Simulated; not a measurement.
A series in volume per atom on MgSe

All results are calculated. Periodic Kohn-Sham DFT of a crystal at fixed atoms; Kohn-Sham levels at symmetry points; band -1 is the highest filled and +1 the lowest empty one at that point, spin up along a +z start moment.

Cell of the first row (space group P6_3mc, No. 186):
```
CELL_PARAMETERS angstrom
4.13530 0.00000 0.00000
-2.06760 3.58130 0.00000
0.00000 0.00000 6.67760
ATOMIC_POSITIONS crystal
Mg 0.66667 0.33333 0.49831
Mg 0.33333 0.66667 0.99831
Se 0.66667 0.33333 0.87669
Se 0.33333 0.66667 0.37669
```

Settings of every row: method all-electron LAPW; functional PBEsol; relativity scalar; k mesh 7x7x4; filling fermi-dirac; smearing width 0.01 eV; basis error target 0.5 meV/atom; nucleus gaussian.

Atom start moment: 0 on all atoms.

Limits: semilocal functionals tend to give too small a gap; no spin-orbit coupling, which shifts gaps with heavier elements (MgSe); the cell comes from a prototype or a list of computed structures and needn't be the stable phase.

```csv
row,volume per atom (Å³),band gap (eV),smallest direct gap on path (eV)
1,24.723,2.785,2.785
2,25.249,2.692,2.692
3,25.775,2.603,2.603
4,26.038,2.56,2.56
5,26.301,?,?
6,26.564,2.476,2.476
7,26.827,2.435,2.435
8,27.353,2.356,2.356
9,27.879,2.279,2.279
```

Question: what band gap should row 5 give?

Worked fit of band gap. Take t = volume per atom − 26, in Å³. The shown rows have t = -1.277, -0.751, -0.225, 0.038, 0.564, 0.827, 1.353, 1.879. Least squares give band gap = 2.5662 − 0.1636 × t + 0.00582 × t² eV; a straight line predicts inner rows, each left out in turn, worse (root mean square 0.0046 against 0.00039 eV). All shown rows lie on it to the printed digit. The withheld row has t = 0.301, so the fit gives 2.5662 − 0.1636 × (0.301) + 0.00582 × (0.301)² = 2.517 eV.

The calculation gave 2.518 eV. The fit lies 0.001 eV (0.2 % of the column's range) below it, one unit of the last digit.

The other values of row 5: smallest direct gap on path 2.518 eV.

Timing: 9 timed runs behind this (inputs of 4 atoms) took 57 to 80 s of wall time each (median 60 s), on one thread of Arm Neoverse V1. Launch command: `dft run input.yaml --threads 1 --pin off --max-ram 6144MiB --backend cpu --events-out ev --progress --plain --runs-dir out`. The hosts were shared, so the times are rough. The program was a development build.
